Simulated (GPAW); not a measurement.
Runs of GPAW 26.7.0 on AlRh. It takes space group Pm-3m (No. 221, cubic). The conventional cell has a = 2.977 Å, b = 2.977 Å, c = 2.977 Å, α = 90.00°, β = 90.00°, γ = 90.00°. Rh (site symmetry m-3m) is surrounded by 8 Al at 2.58 Å. Al (site symmetry m-3m) is surrounded by 8 Rh at 2.58 Å. The cell comes from a database or a generator and needn't be the stable form of this composition.

```tsv
level	U	gap on the mesh (eV)	pressure (GPa)	relaxed volume (Å³/atom)
LDA+U	Rh d U = 4 eV	none	0.0	(c)
LDA	-	none	0.1	12.92
LDA+U	Rh d U = 5 eV	none	0.0	12.53
LDA+U	Rh d U = 1 eV	none	0.1	12.84
LDA+U	Rh d U = 2 eV	none	0.2	12.76
LDA+U	Rh d U = 8 eV	none	-0.1	(b)
LDA+U	Rh d U = 6 eV	none	0.0	12.45
LDA+U	Rh d U = 3 eV	none	0.0	(a)
```

Alike in all rows: task relaxation of cell and atoms; potentials or basis the program's PAW data sets (release 1.2.1) made for this functional, pw; no spin polarisation; cell relaxed; k mesh 9 × 9 × 9; cutoff (eV) 600; smearing fermi-dirac 0.05 eV.

Problem. Estimate the missing entries.

Solution. (a) 12.69; (b) 12.28; (c) 12.61.

Caveats: the real-space grid changes only in steps as the cell moves; U without spin polarisation on a metal has little footing (some runs); the U is typed as a test and isn't derived for this compound (some runs).

A k mesh can miss the band edges, and the runs leave out spin-orbit coupling on Rh.

A gap of «none» marks a metal or a gap under the smearing width.

Runs at the PBE level aren't shown here.

Wall time of the runs with 2 atoms in the input: LDA cell relaxation, 26 s; LDA+U cell relaxation (7 runs), 27 to 39 s each. They ran on one thread of Arm Neoverse V2. The times give a sense of scale, and aren't a controlled comparison. The hosts were shared, so the times are rough.
